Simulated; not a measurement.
**BePd: moving Pd off its site**

BePd, Pm-3m, a = 2.813 Å (as given, not relaxed at this level: -0.1 GPa). The structure is a COD entry; whether it is the stable form wasn't checked. The program: r2SCAN, PAW, 500 eV, Γ-centred 16×16×16 mesh on 2 atoms, Gaussian smearing 0.15 eV; no spin polarisation.

```yaml
crystal:
  lattice:
    - [2.81300, 0.00000, 0.00000]
    - [0.00000, 2.81300, 0.00000]
    - [0.00000, 0.00000, 2.81300]
  atoms:
    - { symbol: Be, position: [0.00000, 0.00000, 0.00000] }
    - { symbol: Pd, position: [0.50000, 0.50000, 0.50000] }
```

Atom 2 (Pd) moves by x along the unit vector (-0.577, -0.577, -0.577), with its periodic images; all else is held. y is the free energy of the cell over the start, F the force along the path summed over the moved atoms. Symmetry makes y even in x.

```
 x (Å) y (meV) F (eV/Å)
-0.200        ?         ?
-0.100     21.4      0.43
 0.000      0.0      0.00
 0.025      1.3     -0.11
 0.050      5.3     -0.21
 0.075     12.0     -0.32
 0.125     33.7     -0.55
 0.150     48.9     -0.67
 0.175     67.2     -0.80
```

**Question.** Fit y = c2 x² + c4 x⁴ to the energies of the other rows, give the force constant, and predict energy and force of the missing row.

**Answer.** Least squares on the rows shown. y = 2116 x² + 2551 x⁴. The force constant is 2 c2 = 4.23 eV/Å² (for all images moving together, not for a lone atom). With two atoms in a cubic cell this is the optical mode at Γ (in a metal it hangs on mesh and smearing): ω = 521.5 √(2 c2/μ) = 372 cm⁻¹ for μ = 8.31 u. The force −dy/dx at the missing row is 0.93 eV/Å (computed 0.93). At x = -0.200 the fit asked for gives 88.7 meV. The run gave 88.7 meV, the same to the digits shown.

Timing: 9 of the runs behind this (r2SCAN single point; inputs of 2 atoms) took 7.8 to 32 s of wall time each (median 24 s), on one thread of Arm Neoverse V2. Launch command: `dft run input.yaml --threads 1 --pin off --max-ram 2560MiB --backend cpu --events-out ev --progress --plain --runs-dir out`. The hosts were shared, and the program was a development build.
